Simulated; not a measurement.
Crystal: HgS.

```
CELL_PARAMETERS angstrom
0.00000 2.79076 2.79076
2.79076 0.00000 2.79076
2.79076 2.79076 0.00000
ATOMIC_POSITIONS crystal
Hg 0.00000 0.00000 0.00000
S 0.50000 0.50000 0.50000
```

Measurements of this composition are mostly on another form, of space group No. 152.

- Program: an electronic-structure code
- Task: relaxation of cell and atoms
- Functional: RPBE
- Dispersion: D3(BJ)
- Potentials or basis: all-electron LAPW, scalar-relativistic
- Basis error allowed: 0.001 eV/atom
- k mesh: 8 × 8 × 8
- Occupations: fermi-dirac, width 0.05 eV
- Spin: no spin polarisation

At the start: volume 21.74 Å³/atom.

**Question.** How do energy, volume and symmetry change on relaxing?

**Answer.** Over 6 steps the energy falls by 197.3 meV/atom and the volume is 17.95 Å³/atom (-17.4 %); space group Fm-3m (No. 225, to 0.05 Å).

Step by step:
```tsv
step	energy change (eV)	largest force (eV/Å)	volume (Å³)
1	0.0000	0.0000	43.47
2	-0.3734	0.0000	37.42
3	-0.3891	0.0000	35.18
4	-0.3947	0.0000	35.97
5	-0.3947	0.0000	35.91
6	-0.3947	0.0000	35.91
```

Final structure:
```
Hg S
1.0
     0.00000    2.61851    2.61851
     2.61851    0.00000    2.61851
     2.61851    2.61851    0.00000
Hg S
1 1
Direct
  0.00000 0.00000 0.00000
  0.50000 0.50000 0.50000
```

Caveat: the volume moved by over 15 %.

Time and hardware: the RPBE+D3(BJ) cell relaxation behind this (2 atoms in its input) needed 19 s on one thread of Arm Neoverse V2, with a peak memory of 0.3 GiB. Launch command: `dft run input.yaml --threads 1 --pin off --max-ram 3072MiB --backend cpu --events-out ev --progress --plain --runs-dir out`. The host was shared, and the program was a development build.
